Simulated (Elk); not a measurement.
# Band structure of V

```
CELL_PARAMETERS angstrom
2.60429 0.00000 0.00000
-1.30215 2.25538 0.00000
0.00000 0.00000 4.72334
ATOMIC_POSITIONS crystal
V 0.66667 0.33333 0.75000
V 0.33333 0.66667 0.25000
```

Atoms are numbered in the order listed.

Structure from Materials Project entry mp-2647074 (possibly hypothetical), not relaxed further.

The calculation used DFT, PBE, all-electron APW+lo, Dirac cores, scalar-relativistic bands with second-variational spin-orbit coupling in Elk 11.2.3 with local patches.

Settings: a Γ-centred 14×14×7 k mesh, Fermi–Dirac smearing of 0.0272 eV, R·Kmax = 8 on the mean sphere radius, lmax = 10, no spin polarisation; no run of a second program bears this one out, and levels, gaps and moments can depend on Elk's basis and start; second-variational spin–orbit splittings of p shells run somewhat low.

Points in fractions of the reciprocal vectors of this cell: Γ (0, 0, 0), M (0.5, 0, 0), K (0.333, 0.333, 0), A (0, 0, 0.5), L (0.5, 0, 0.5), H (0.333, 0.333, 0.5). The path joins them by straight lines in the order Γ–M–K–Γ–A–L–H–A–L; legs that retrace an earlier one aren't tabulated. Energies are in eV from the Fermi level.

(1) List the levels at A between -5 and 5 eV.

(2) List the levels at K between -5 and 5 eV.

(3) List the levels at Γ between -5 and 5 eV.

(4) What is the band gap?

Results:

(1) -1.03 (×4), 0.35 (×4), 0.40 (×4), 2.50 (×4), 2.53 (×4).

(2) -2.14 (×2), -1.49 (×2), -1.47 (×2), -1.46 (×2), -0.42 (×2), -0.40 (×2), 0.66 (×2), 2.23 (×2), 2.38 (×2), 2.40 (×2).

(3) -3.44 (×2), -0.58 (×2), -0.25 (×2), 0.31 (×2), 0.36 (×2), 0.62 (×2), 0.68 (×2), 1.83 (×2), 1.86 (×2), 2.87 (×2), 2.91 (×2).

(4) none: bands cross the Fermi level, a metal.

Cost: the Elk run behind this (2 atoms in its input) needed 5 min of wall time on one thread of Arm Neoverse N1. Launch command: `OMP_NUM_THREADS=1 elk`. The host was shared with other jobs.
